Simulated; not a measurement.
LaTe2:

```
La Te
1.0
     4.55600    0.00000    0.00000
     0.00000    4.55600    0.00000
     0.00000    0.00000    9.17600
La Te
2 4
Cartesian
  0.0000 2.2780 6.6526
  2.2780 0.0000 2.5234
  0.0000 2.2780 3.3217
  2.2780 0.0000 5.8543
  2.2780 2.2780 0.0000
  0.0000 0.0000 0.0000
```

```yaml
Program: an electronic-structure code
Task: relaxation of cell and atoms
Functional: RPBE
Potentials_or_basis: built-in PAW
Cutoff: "420 eV (not typed: the program's choice for these potentials)"
k_mesh: 6 × 6 × 3
Occupations: fermi-dirac, width 0.05 eV
Spin: no spin polarisation
```

At the start: volume 31.74 Å³/atom.

**Question.** How do energy, volume and symmetry change on relaxing?

**Answer.** It ends after 5 steps and the volume is 33.26 Å³/atom (+4.8 %); space group P4/nmm (No. 129, to 0.05 Å).

Step by step:
| step | energy change (eV) | largest force (eV/Å) | volume (Å³) |
| --- | --- | --- | --- |
| 1 | 0.0000 | 0.1508 | 190.47 |
| 2 | -0.0579 | 0.0687 | 203.61 |
| 3 | -0.0726 | 0.0073 | 199.88 |
| 4 | -0.0727 | 0.0019 | 199.59 |
| 5 | -0.0736 | 0.0019 | 199.59 |

Final structure:
```
La Te
1.0
     4.61616    0.00000    0.00000
     0.00000    4.61616    0.00000
     0.00000    0.00000    9.36635
La Te
2 4
Cartesian
  0.0000 2.3081 6.8036
  2.3081 0.0000 2.5628
  0.0000 2.3081 3.4344
  2.3081 0.0000 5.9320
  2.3081 2.3081 0.0000
  0.0000 0.0000 0.0000
```

Caveat: the plane-wave basis is chosen anew once the cell has moved, so the energies of steps on either side of that aren't comparable; the PAW data sets come from PBE, with cores solved anew for the run's functional, which leaves a small shift of forces and pressure.

The RPBE cell relaxation behind this (6 atoms in its input) took 40 s on 2 threads of Intel Xeon Platinum 8259CL (Skylake/Cascade Lake), with a peak memory of 0.64 GiB. The command was `dft run input.yaml --threads 2 --pin off --max-ram 5632MiB --backend cpu --events-out ev --progress --plain --runs-dir out`. The host was shared, and the program was a development build.
